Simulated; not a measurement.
**ScPt, vacancy hop by nudged elastic band**

Launch command:

```bash
dft run input.yaml --threads 4 --pin off --max-ram 8192MiB --backend cpu --events-out ev --progress --plain --runs-dir out
```

input.yaml:

```yaml
crystal:
  lattice:
    - [6.55708, 0.0, 0.0]
    - [0.0, 6.55708, 0.0]
    - [0.0, 0.0, 6.55708]
  atoms:
    - { symbol: Pt, position: [0.00244156, 0.00450597, 0.00434388] }
    - { symbol: Sc, position: [0.2514152, 0.25446712, 0.24665187] }
    - { symbol: Pt, position: [-0.00354763, -0.00141231, 0.49740256] }
    - { symbol: Sc, position: [0.25537976, 0.24737826, 0.74960727] }
    - { symbol: Pt, position: [-0.0022077, 0.50146247, 0.00127676] }
    - { symbol: Sc, position: [0.25103593, 0.75078672, 0.24369113] }
    - { symbol: Pt, position: [-0.00073226, 0.50031311, 0.49814646] }
    - { symbol: Sc, position: [0.24864941, 0.75266098, 0.74863876] }
    - { symbol: Pt, position: [0.49358514, -0.00170263, -0.00054206] }
    - { symbol: Sc, position: [0.75622482, 0.25032006, 0.25074464] }
    - { symbol: Pt, position: [0.50518667, -0.00192745, 0.50159517] }
    - { symbol: Sc, position: [0.75100605, 0.24749887, 0.74869678] }
    - { symbol: Sc, position: [0.75131129, 0.74979745, 0.25052589] }
    - { symbol: Pt, position: [0.49833949, 0.50372689, 0.50084128] }
    - { symbol: Sc, position: [0.75165691, 0.74726663, 0.75005032] }
kpoints:
  mp_grid: { grid: [2, 2, 2] }
magnetization:
  spin_polarized: false
scf:
  occupations: { method: cold, width: 0.15 }
hamiltonian:
  pseudopotentials: { kind: paw }
  xc: pbe
basis:
  ecutwfc: 420
neb:
  images: 5
  relax_end_points: true
  climbing: true
  f_tol: 0.05
  max_iterations: 40
  order_check: false
  final_atoms:
    - { symbol: Pt, position: [0.00244156, 0.00450597, 0.00434388] }
    - { symbol: Sc, position: [0.2514152, 0.25446712, 0.24665187] }
    - { symbol: Pt, position: [-0.00354763, -0.00141231, 0.49740256] }
    - { symbol: Sc, position: [0.25537976, 0.24737826, 0.74960727] }
    - { symbol: Pt, position: [-0.0022077, 0.50146247, 0.00127676] }
    - { symbol: Sc, position: [0.25103593, 0.75078672, 0.24369113] }
    - { symbol: Pt, position: [-0.00073226, 0.50031311, 0.49814646] }
    - { symbol: Sc, position: [0.24864941, 0.75266098, 0.74863876] }
    - { symbol: Pt, position: [0.50305527, -0.49914695, -0.00029664] }
    - { symbol: Sc, position: [0.75622482, 0.25032006, 0.25074464] }
    - { symbol: Pt, position: [0.50518667, -0.00192745, 0.50159517] }
    - { symbol: Sc, position: [0.75100605, 0.24749887, 0.74869678] }
    - { symbol: Sc, position: [0.75131129, 0.74979745, 0.25052589] }
    - { symbol: Pt, position: [0.49833949, 0.50372689, 0.50084128] }
    - { symbol: Sc, position: [0.75165691, 0.74726663, 0.75005032] }
```

Origin of the cell: a database entry, scaled a little.

The cell is 2×2×2 cells of ScPt with one Pt taken out; atom 9 (Pt) hops into the empty site, 3.26 Å away before the end points are relaxed. All atoms were shaken by about 0.02 Å first.

Output (shortened):

```
Warning: neb: disabling space-group detection — the band's intermediate images generally break the endpoint symmetry, so no spatial operation reduces the k-mesh or symmetrises the density, ex […]
Pseudopotentials: kind: paw
Pseudopotential: Pt, paw, valence charge 18, recommended cutoff 420 eV (normal), Pt.paw
Pseudopotential: Sc, paw, valence charge 11, recommended cutoff 420 eV (normal), Sc.paw
Functional definition: PBE
  exchange = pbe_x(kappa = kappa, mu = beta*pi^2/3)
  correlation = pbe_c(beta = beta)
parallel-image band execution: 4 concurrent image workers
NEB image 0
Crystal: 15 atoms, lattice volume = 281.924 Å³
Basis set: ecut = 420 eV, 5497 PW (Γ), exchange–correlation on 90×90×90 points (8 copies of the dense FFT grid, shifted against one another)
Bands: 129, of which v1, the nominal top of the filled ones, is band 107 counted from 1 (106 counted from 0)
[… 6 lines left out …]
Initial density: superposition of atomic densities (neutral atoms: chi_scale 0, normalization atom), corrected by the library's trained network
Functional: x = pbe(κ = 0.804, μ = 0.219515), c = pbe(β = 0.066725)
SCF iter   1: F=—  HF=-104764.818159 eV  Δρ=1.15e-2  dr2=1.33e0
SCF iter   2: F=—  HF=-104764.672195 eV  S|Δr|=    0.00e0  Δρ=5.80e-3  dr2=4.25e-1  defer=7
SCF iter   3: F=—  HF=-104764.609007 eV  S|Δr|=    0.00e0  Δρ=2.91e-3  dr2=7.09e-2  defer=7
[… 3 lines left out …]
SCF iter   7: F=—  HF=-104764.594646 eV  S|Δr|=    0.00e0  Δρ=3.48e-5  dr2=1.05e-5  defer=35
SCF iter   8: F=—  HF=-104764.594645 eV  S|Δr|=    0.00e0  Δρ=1.56e-5  dr2=1.11e-6  defer=35
SCF iter   9: F=-104764.594645 eV  HF=-104764.594645 eV  S|Δr|=    0.00e0  Δρ=2.58e-6  dr2=2.76e-8
NEB iter   1: max|band force component| = 2.552e0 eV/Å  barrier→ = 3.0538 eV  barrier← = 3.0538 eV  Δτ_max = 0.2000 Å  (78 SCF iters)
NEB iter   2: max|band force component| = 1.338e0 eV/Å  barrier→ = 2.5831 eV  barrier← = 2.5831 eV  Δτ_max = 0.1776 Å  (52 SCF iters)
NEB iter   3: max|band force component| = 6.431e-1 eV/Å  barrier→ = 2.1131 eV  barrier← = 2.1131 eV  Δτ_max = 0.0865 Å  (51 SCF iters)
NEB iter   4: max|band force component| = 5.066e-1 eV/Å  barrier→ = 2.0586 eV  barrier← = 2.0586 eV  CI = image 3  Δτ_max = 0.0979 Å  (47 SCF iters)
NEB iter   5: max|band force component| = 2.300e-1 eV/Å  barrier→ = 2.0747 eV  barrier← = 2.0747 eV  CI = image 3  Δτ_max = 0.0322 Å  (43 SCF iters)
NEB iter   6: max|band force component| = 1.615e-1 eV/Å  barrier→ = 2.0694 eV  barrier← = 2.0694 eV  CI = image 3  Δτ_max = 0.0656 Å  (38 SCF iters)
NEB iter   7: max|band force component| = 1.862e-1 eV/Å  barrier→ = 2.0585 eV  barrier← = 2.0585 eV  CI = image 3  Δτ_max = 0.0328 Å  (42 SCF iters)
NEB iter   8: max|band force component| = 1.261e-1 eV/Å  barrier→ = 2.0560 eV  barrier← = 2.0560 eV  CI = image 3  Δτ_max = 0.0328 Å  (37 SCF iters)
NEB iter   9: max|band force component| = 1.158e-1 eV/Å  barrier→ = 2.0534 eV  barrier← = 2.0534 eV  CI = image 3  Δτ_max = 0.0655 Å  (39 SCF iters)
NEB iter  10: max|band force component| = 1.203e-1 eV/Å  barrier→ = 2.0520 eV  barrier← = 2.0520 eV  CI = image 3  Δτ_max = 0.0328 Å  (40 SCF iters)
NEB iter  11: max|band force component| = 1.190e-1 eV/Å  barrier→ = 2.0501 eV  barrier← = 2.0501 eV  CI = image 3  Δτ_max = 0.0328 Å  (42 SCF iters)
NEB iter  12: max|band force component| = 6.770e-2 eV/Å  barrier→ = 2.0475 eV  barrier← = 2.0476 eV  CI = image 3  Δτ_max = 0.0327 Å  (42 SCF iters)
NEB iter  13: max|band force component| = 7.396e-2 eV/Å  barrier→ = 2.0466 eV  barrier← = 2.0466 eV  CI = image 3  Δτ_max = 0.0328 Å  (35 SCF iters)
NEB iter  14: max|band force component| = 3.074e-2 eV/Å  barrier→ = 2.0460 eV  barrier← = 2.0460 eV  CI = image 3  Δτ_max = 0.0000 Å  (34 SCF iters)
--- NEB band (7 images, 14 band iterations, 620 SCF iterations, 131 more in tests of the images' electronic states and relaxations of end points) ---
  forward barrier  = 2.046041 eV
  backward barrier = 2.046044 eV
  lagrangian_above_aufbau_ev (what the smearing adds, to first order; not taken off the barriers): saddle image +0.016125 eV, end points -0.006387 and -0.006242 eV
  climbing image's point = of an order that was not read
  energies are F+E_penalty+E_count in eV, relative to image 0
  image     s (Å)  Δ vs image 0  max|band force component| (eV/Å)
      0    0.0000      0.000000                                 —
      1    0.5421      0.351246                          3.433e-3
      2    1.0841      1.431873                          7.696e-3
  *   3    1.6262      2.046041                          9.697e-3
      4    2.3726      1.000623                          1.973e-2
      5    3.1188      0.012943                          3.074e-2
      6    3.8687     -0.000004                                 —
```

The converged band:

| image | path over all atoms (Å) | ΔF (eV) | Pt x | y | z (Å) |
| --- | --- | --- | --- | --- | --- |
| 0 | 0.00 | 0.000 | 3.26 | -0.11 | -0.03 |
| 1 | 0.54 | 0.351 | 3.28 | -0.54 | -0.01 |
| 2 | 1.08 | 1.432 | 3.28 | -1.08 | 0.00 |
| 3 | 1.63 | 2.046 | 3.28 | -1.64 | -0.01 |
| 4 | 2.37 | 1.001 | 3.28 | -2.39 | -0.01 |
| 5 | 3.12 | 0.013 | 3.29 | -3.05 | 0.00 |
| 6 | 3.87 | 0.000 | 3.26 | -3.39 | -0.03 |

Relaxed start, forces in eV/Å:

```xyz
15
Lattice="6.557 0.000 0.000 0.000 6.557 0.000 0.000 0.000 6.557" Properties=species:S:1:pos:R:3:forces:R:3 pbc="T T T" image=0
Pt   -0.099    0.106    0.039    0.000   -0.001    0.001
Sc    1.588    1.610    1.666    0.003    0.002    0.000
Pt    0.095   -0.089    3.366    0.000   -0.001    0.001
Sc    1.624    1.612    4.895    0.002    0.000    0.000
Pt    0.117    3.304   -0.026    0.000    0.001    0.000
Sc    1.624    4.939    1.666    0.002   -0.002   -0.001
Pt   -0.099    3.234    3.172    0.000    0.001    0.000
Sc    1.644    4.920    4.914    0.001    0.000    0.001
Pt    3.261   -0.112   -0.026    0.000    0.000    0.000
Sc    4.927    1.636    1.641   -0.004    0.000   -0.002
Pt    3.326    0.106    3.171    0.001    0.000   -0.001
Sc    4.952    1.611    4.859   -0.001    0.001    0.002
Sc    4.954    4.975    1.667   -0.003    0.000   -0.001
Pt    3.260    3.304    3.388    0.000    0.000    0.000
Sc    4.953    4.939    4.895   -0.001   -0.001    0.000
```

Highest image (3), forces in eV/Å:

```xyz
15
Lattice="6.557 0.000 0.000 0.000 6.557 0.000 0.000 0.000 6.557" Properties=species:S:1:pos:R:3:forces:R:3 pbc="T T T" image=3
Pt   -0.098   -0.004    0.039    0.005    0.002   -0.008
Sc    1.652    1.643    1.632   -0.008   -0.005    0.007
Pt    0.033    0.202    3.302    0.009   -0.005    0.009
Sc    1.657    1.637    4.925   -0.010   -0.006   -0.010
Pt    0.115    3.282   -0.045   -0.006    0.006    0.008
Sc    1.508    4.921    1.773   -0.001    0.005    0.006
Pt   -0.024    3.091    3.245   -0.006   -0.008   -0.007
Sc    1.507    4.933    4.776   -0.007    0.003   -0.007
Pt    3.283   -1.636   -0.005    0.002   -0.001    0.002
Sc    4.913    1.648    1.625    0.006   -0.003    0.006
Pt    3.328   -0.004    3.172   -0.008    0.002    0.004
Sc    4.921    1.643    4.920    0.007   -0.005   -0.008
Sc    5.059    4.908    1.771    0.003    0.006    0.003
Pt    3.243    3.282    3.382    0.008    0.006   -0.006
Sc    5.062    4.921    4.776    0.006    0.005   -0.001
```

Relaxed end, forces in eV/Å:

```xyz
15
Lattice="6.557 0.000 0.000 0.000 6.557 0.000 0.000 0.000 6.557" Properties=species:S:1:pos:R:3:forces:R:3 pbc="T T T" image=6
Pt    0.121    0.026   -0.026    0.002    0.001   -0.001
Sc    1.628    1.662    1.666    0.000    0.001    0.000
Pt   -0.095   -0.041    3.171    0.000    0.000    0.001
Sc    1.648    1.643    4.915    0.001    0.000    0.001
Pt   -0.095    3.386    0.041    0.000    0.000    0.000
Sc    1.593    4.890    1.667   -0.001    0.000   -0.001
Pt    0.100    3.191    3.367   -0.001    0.001   -0.002
Sc    1.629    4.891    4.895    0.000   -0.001    0.001
Pt    3.264   -3.388   -0.026   -0.001   -0.001   -0.001
Sc    4.957    1.698    1.667    0.000    0.001   -0.001
Pt    3.264    0.026    3.388   -0.001    0.000    0.002
Sc    4.957    1.662    4.895    0.000    0.000    0.000
Sc    4.931    4.916    1.640    0.000   -0.001    0.001
Pt    3.332    3.385    3.171    0.000    0.000    0.001
Sc    4.957    4.890    4.859    0.000    0.000    0.000
```

Barrier of this path: 2.05 eV forwards, 2.05 eV backwards, after 14 band iterations.

Caveats: no moments, though an odd count or open d shells may carry them; no spin-orbit coupling, though heavy elements are present; the k mesh is coarse if the cell is a metal; a small cell with a neutral vacancy and no spin, whose shape can make like sites unlike; the cell is held at a rescaled volume, and strain moves barriers; the hop was drawn among near neighbours and need not be the easiest path; few images and a loose tolerance, and neither the top nor the ends were tested for their order.

Time: 640 s of wall time on 4 CPU thread(s) of a shared host, from the program's own first density.
